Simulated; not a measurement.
Input and command of a calculation (plane waves; scalar-relativistic PAW potentials unless the input names others):

```yaml
crystal:
  lattice:
    - [2.7774223936, 1.6035455667, 4.5414128263]
    - [-2.7774223936, 1.6035455667, 4.5414128263]
    - [0.0, -3.2070911332, 4.5414128264]
  atoms:
    - { symbol: Li, position: [0.5, 0.5, 0.5], spin: 0.2 }
    - { symbol: Nb, position: [0.0, 0.0, 0.0], spin: 0.2 }
    - { symbol: F, position: [0.222676566, 0.7547121996, 0.2607127471], spin: 0.2 }
    - { symbol: F, position: [0.2467476327, 0.2370872561, 0.7757159971], spin: 0.2 }
    - { symbol: F, position: [0.7439931998, 0.2434593008, 0.2405419417], spin: 0.2 }
    - { symbol: F, position: [0.777323434, 0.2452878004, 0.7392872529], spin: 0.2 }
    - { symbol: F, position: [0.7532523673, 0.7629127439, 0.2242840029], spin: 0.2 }
    - { symbol: F, position: [0.2560068002, 0.7565406992, 0.7594580583], spin: 0.2 }
basis:
  ecutwfc: 420
kpoints:
  mp_grid: { grid: [6, 6, 6] }
hamiltonian:
  xc: pbesol
  pseudopotentials: { kind: paw_fr }
scf:
  occupations: { method: gaussian, width: 0.05 }
output:
  forces: true
  eigenvalues: true
  stress: true
magnetization:
  spin_polarized: true
```

```bash
dft run input.yaml --threads 2 --pin off --max-ram 5120MiB --backend cpu --events-out ev --progress --plain --runs-dir out
```

Abridged log:
```
Error: inconsistent input (hamiltonian.pseudopotentials.kind, magnetization.spin_orbit): the fully-relativistic kinds (nc_fr, paw_fr) need magnetization.spin_orbit typed: magnetization: { noncollinear: true, spin_orbit: true } applies the coupling; spin_orbit: false beside nc_fr applies each fully relativistic record as the j-weighted average of its two branches, but reads the scalar-relativistic one where a file holds both, unless the label behind the path ends in -fr, and beside paw_fr reads scalar-relativistic records; without the coupling scalar-relativistic files take the matching kind (n ...
```

Apart from outputs and empty bands, the input differs from a reference run on usual settings in hamiltonian.pseudopotentials: not typed → {"kind": "paw_fr"}; magnetization: not typed → {"spin_polarized": true} (small starting moments). The reference, at the same geometry (not necessarily relaxed), gave pressure -0.28 GPa, largest force 0.063 eV/Å, gap on the mesh 5.44 eV. The program refused this input.